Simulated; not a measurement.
## TiPt under changes of volume

One of the cells (16.261 Å³/atom); the others are scaled copies at fixed shape and fractional positions:

```
CELL_PARAMETERS angstrom
3.19200 0.00000 0.00000
0.00000 3.19200 0.00000
0.00000 0.00000 3.19200
ATOMIC_POSITIONS crystal
Pt 0.00000 0.00000 0.00000
Ti 0.50000 0.50000 0.50000
```

```yaml
Program: an electronic-structure code
Functional: HSE06
Potentials_or_basis: built-in PAW
Cutoff: "420 eV (not typed: the program's choice for these potentials)"
k_mesh: 6 × 6 × 6
Occupations: fermi-dirac, width 0.05 eV
Spin: no spin polarisation
```

| volume (Å³/atom) | energy over the lowest point (meV/atom) | pressure (GPa) |
| --- | --- | --- |
| 15.286 | 7.66 | 6.2 |
| 15.611 | 0.00 | 1.5 |
| 15.936 | ? | ? |
| 16.261 | 10.77 | -6.3 |
| 16.587 | 27.05 | -9.4 |
| 16.912 | 48.77 | -12.1 |
| 17.237 | 75.61 | -14.6 |

Q: What does the run at 15.936 Å³/atom give?

A: Energy over the lowest point 1.38 meV/atom; pressure -2.6 GPa.

Worked out: A Birch-Murnaghan fit of order 3 (a polynomial in V^(-2/3)) to the other rows has its minimum at 15.72 Å³/atom with B0 = V·E''(V) = 208 GPa and B' = 6.3. It gives 1.47 meV/atom at 15.936 Å³/atom, against the run's 1.38, and -dE/dV = -2.8 GPa, against -2.6.

Energies are extrapolated to zero smearing.

Caveats: the PAW data sets come from PBE, with cores solved anew for the run's functional, which leaves a small shift of forces and pressure; the thresholds are loose for stress.

Time and hardware: 7 timed runs behind this (HSE06 single point; inputs of 2 atoms) took 17 to 25 s of wall time each (median 22 s), on one NVIDIA H100 GPU, with 2 threads of AMD EPYC 7R13 (Zen 3). The hosts were shared, and the program was a development build.
